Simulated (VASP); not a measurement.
# Bi₂Se₃: core-level shifts with a core hole

Bi₂Se₃, sheet, 20 atoms in the cell. PBEsol, core levels, final state with a core hole; PAW potentials Se, Bi_d (PBE set).

Element with the hole: Se; Shell: 3d; Electrons taken from the shell: 0.5; Excited electron: removed; Cell repeated: 2 × 2 × 1.

## Input

INCAR:
```
  GGA = PS
  PREC = Accurate
  ENCUT = 300
  EDIFF = 1E-5
  LREAL = Auto
  LASPH = T
  ALGO = Normal
  NELM = 120
  LWAVE = F
  LCHARG = F
  ISMEAR = 0
  SIGMA = 0.05
  ICORELEVEL = 2
  CLNT = 1
  CLN = 3
  CLL = 2
  CLZ = 0.5
  NBANDS = 114
  NELECT = 192.0
```

KPOINTS:
```
k-points
0
Gamma
  2 2 1
```

POSCAR.step1:
```
Bi2Se3
1.0
    8.2860000000      0.0000000000      0.0000000000
    4.1430000000      7.1758864958      0.0000000000
    0.0000000000      0.0000000000     22.9661842666
Se Se Bi
1 11 8
Direct
    0.0000000000      0.0000000000      0.5000000000
    0.0000000000      0.5000000000      0.5000000000
    0.5000000000      0.0000000000      0.5000000000
    0.5000000000      0.5000000000      0.5000000000
    0.1666666666      0.1666666666      0.6516617690
    0.1666666666      0.6666666666      0.6516617690
    0.6666666666      0.1666666666      0.6516617690
    0.6666666666      0.6666666666      0.6516617690
    0.3333333334      0.3333333334      0.3483382310
    0.3333333334      0.8333333333      0.3483382310
    0.8333333333      0.3333333334      0.3483382310
    0.8333333334      0.8333333333      0.3483382310
    0.1666666666      0.1666666666      0.4158773855
    0.1666666666      0.6666666666      0.4158773855
    0.6666666666      0.1666666666      0.4158773855
    0.6666666666      0.6666666666      0.4158773855
    0.3333333334      0.3333333334      0.5841226145
    0.3333333334      0.8333333333      0.5841226145
    0.8333333333      0.3333333334      0.5841226145
    0.8333333334      0.8333333333      0.5841226145
```

POSCAR.step2:
```
Bi2Se3
1.0
    8.2860000000      0.0000000000      0.0000000000
    4.1430000000      7.1758864958      0.0000000000
    0.0000000000      0.0000000000     22.9661842666
Se Se Bi
1 11 8
Direct
    0.1666666666      0.1666666666      0.6516617690
    0.0000000000      0.0000000000      0.5000000000
    0.0000000000      0.5000000000      0.5000000000
    0.5000000000      0.0000000000      0.5000000000
    0.5000000000      0.5000000000      0.5000000000
    0.1666666666      0.6666666666      0.6516617690
    0.6666666666      0.1666666666      0.6516617690
    0.6666666666      0.6666666666      0.6516617690
    0.3333333334      0.3333333334      0.3483382310
    0.3333333334      0.8333333333      0.3483382310
    0.8333333333      0.3333333334      0.3483382310
    0.8333333334      0.8333333333      0.3483382310
    0.1666666666      0.1666666666      0.4158773855
    0.1666666666      0.6666666666      0.4158773855
    0.6666666666      0.1666666666      0.4158773855
    0.6666666666      0.6666666666      0.4158773855
    0.3333333334      0.3333333334      0.5841226145
    0.3333333334      0.8333333333      0.5841226145
    0.8333333333      0.3333333334      0.5841226145
    0.8333333334      0.8333333333      0.5841226145
```

Commands (each step's output is kept before the next begins):
```
cat potpaw_PBE.64/Se/POTCAR potpaw_PBE.64/Se/POTCAR potpaw_PBE.64/Bi_d/POTCAR > POTCAR
cp POSCAR.step1 POSCAR
mpirun -np 4 vasp_std > vasp.out
rm WAVECAR CHG
cp POSCAR.step2 POSCAR
mpirun -np 4 vasp_std > vasp.out
```

## Result

Se 3d binding energy by site (the hole sits on the first atom of each POSCAR):

| Site | Against the first (eV) |
|---|---|
| first atom of POSCAR.step1 | 0.00 |
| first atom of POSCAR.step2 | -0.04 |

VASP 6.6.1 took 100 s on 4 cores (Intel Xeon 6975P-C (Granite Rapids)), a shared host.
